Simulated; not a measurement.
A surface is cut from this relaxed crystal of BP:

```cif
data_structure
_symmetry_space_group_name_H-M 'F-43m'
_symmetry_Int_Tables_number 216
_cell_length_a 4.5483
_cell_length_b 4.5483
_cell_length_c 4.5483
_cell_angle_alpha 90.000
_cell_angle_beta 90.000
_cell_angle_gamma 90.000
_cell_volume 94.09
loop_
_atom_site_label
_atom_site_type_symbol
_atom_site_symmetry_multiplicity
_atom_site_Wyckoff_symbol
_atom_site_fract_x
_atom_site_fract_y
_atom_site_fract_z
_atom_site_occupancy
B1 B 4 a 0.00000 0.00000 0.00000 1
P1 P 4 c 0.25000 0.25000 0.25000 1
```

Miller indices refer to the conventional cell of F-43m (No. 216), a = 4.548 Å, b = 4.548 Å, c = 4.548 Å, α = 90.00°, β = 90.00°, γ = 90.00°. The bulk's gap is 1.25 eV.

Consider the (100) slab of 9 planes, 9.1 Å thick with 15 Å of vacuum as cut; outer planes B (top) and B (bottom), all atoms relaxed.

These are results of an electronic-structure code, DFT PBE, scalar-relativistic, plane waves, PAW, not measurements. Cutoff 420 eV; k points 8×8×1 on the computed 9-atom cell (Γ-centred); Gaussian smearing, width 0.05 eV; no spin polarisation. The cell repeats along c with a dipole correction in the vacuum.

The slab isn't stoichiometric (B5P4), so its surface energy depends on the chemical potentials; it is given with the excess atoms taken from the element's standard state, a limit at which the compound may itself be unstable, so the figure can be too low. This cut of an insulator is polar or leaves open shells, so the slab is metallic here; real surfaces compensate by reconstruction or adsorbates.

(1) Give the surface energy with the excess atoms taken from the elements.

(2) Estimate the gap of the slab on the mesh.

(3) Predict the work function.

(4) The top two planes lie 1.137 Å apart in the bulk. How does relaxation change this?

## Answers

(1) 4.92 J/m².

(2) None (metal or semimetal).

(3) 5.51 eV.

(4) The spacing becomes 0.943 Å (-17.0 %).

Run times: 5 of the runs behind this (inputs of 2 to 12 atoms) needed 0.82 s to 1.9 min of wall time each (median 5.8 s), on 1 to 8 threads of Arm Neoverse V1 (where recorded). For example: PBE cell relaxation (2 atoms), 5.8 s on one thread; PBE single point (9 atoms), 22 s on one thread; PBE relaxation (9 atoms), 1.9 min on one thread. Launch command of the longest: `dft run input.yaml --threads 1 --pin off --max-ram 2560MiB --backend cpu --events-out ev --progress --plain --runs-dir out`. Each time covers all that its run computed. Some hosts were shared, so the times are rough. The program was a development build.
